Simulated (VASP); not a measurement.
BaHg in VASP: convergence with ENCUT

BaHg:

```
Hg Ba
1.0
     4.17876    0.00000    0.00000
     0.00000    4.17876    0.00000
     0.00000    0.00000    4.17876
Hg Ba
1 1
Direct
  0.50157 0.49681 0.49854
  0.99815 0.99547 0.99856
```

The cell comes from a database or a generator and needn't be the stable form of this composition.

The cell isn't the ideal one: atoms moved at random, drawn with an rms of 0.02 Å.

* Program: VASP 6.6.1
* Task: single point
* Functional: PBE
* Potentials or basis: VASP PAW PBE potentials, release 64 (Hg, Ba_sv)
* Cutoff: 200 eV
* k mesh: 5 × 5 × 5
* Occupations: methfessel-paxton, width 0.1 eV
* Spin: no spin polarisation

These are the settings of the first run; the series varies ENCUT, with any setting tied to it.

Hardware: 1 thread of Intel(R) Xeon(R) Platinum 8175M CPU @ 2.50GHz (Skylake/Cascade Lake), with other jobs on the host.

Question: The values tried are 200 eV, 250 eV, 300 eV, 350 eV, 400 eV, 450 eV, 500 eV, 600 eV, 800 eV, loosest first. From which on does the energy stay within 1 meV/atom of the tightest run that finished?

Answer: From 350 eV on.

| ENCUT | energy less the tightest run, at zero smearing (meV/atom) | SCF cycles | CPU time (s) | peak memory (GiB) |
| --- | --- | --- | --- | --- |
| 200 eV | 46.97 | 13 | 19 | 0.13 |
| 250 eV | -3.48 | 13 | 20 | 0.15 |
| 300 eV | -1.42 | 13 | 21 | 0.16 |
| 350 eV | 0.53 | 13 | 51 | 0.18 |
| 400 eV | 0.07 | 13 | 53 | 0.19 |
| 450 eV | 0.00 | 13 | 67 | 0.21 |
| 500 eV | 0.10 | 13 | 72 | 0.22 |
| 600 eV | 0.04 | 13 | 87 | 0.28 |
| 800 eV | 0.00 | 13 | 110 | 0.36 |

The tightest run that finished is the yardstick and may itself not be fully converged.

The run has no spin-orbit coupling, so splittings on Ba, Hg are missing.
